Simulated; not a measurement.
## BeNi under changes of volume

One of the cells (8.657 Å³/atom); the others are scaled copies at fixed shape and fractional positions:

```
CELL_PARAMETERS angstrom
2.58700 0.00000 0.00000
0.00000 2.58700 0.00000
0.00000 0.00000 2.58700
ATOMIC_POSITIONS crystal
Ni 0.50000 0.50000 0.50000
Be 0.00000 0.00000 0.00000
```

The cell comes from a database or a generator and needn't be the stable form of this composition.

- Program: an electronic-structure code
- Functional: PBE
- Potentials or basis: all-electron LAPW, scalar-relativistic
- Cutoff: 305 eV (chosen from the basis error)
- Basis error allowed: 0.0005 eV/atom
- k mesh: 10 × 10 × 10
- Occupations: fermi-dirac, width 0.05 eV
- Spin: collinear spin, ferromagnetic start
- Starting moments: [1.0, 0.0] μB

```csv
volume (Å³/atom),energy over the lowest point (meV/atom),pressure (GPa)
8.137,44.05,20.0
8.311,?,?
8.484,12.16,9.9
8.657,3.86,5.6
8.830,0.00,1.6
9.003,0.16,-1.9
9.176,3.96,-5.1
```

Question: What does the run at 8.311 Å³/atom give?

Answer: Energy over the lowest point 25.38 meV/atom; pressure 14.7 GPa.

Worked out: A Birch-Murnaghan fit of order 3 (a polynomial in V^(-2/3)) to the other rows has its minimum at 8.91 Å³/atom with B0 = V·E''(V) = 183 GPa and B' = 4.0. It gives 25.34 meV/atom at 8.311 Å³/atom, against the run's 25.38, and -dE/dV = 14.6 GPa, against 14.7.

Energies are extrapolated to zero smearing.

Caveats: the starting moments weren't kept.

Timing: 7 timed runs behind this (PBE single point; inputs of 2 atoms) took 12 to 13 s of wall time each (median 13 s), on 2 threads of Arm Neoverse V1. Launch command: `dft run input.yaml --threads 2 --pin off --max-ram 6144MiB --backend cpu --events-out ev --progress --plain --runs-dir out`. The hosts were shared with other jobs. The program was a development build.
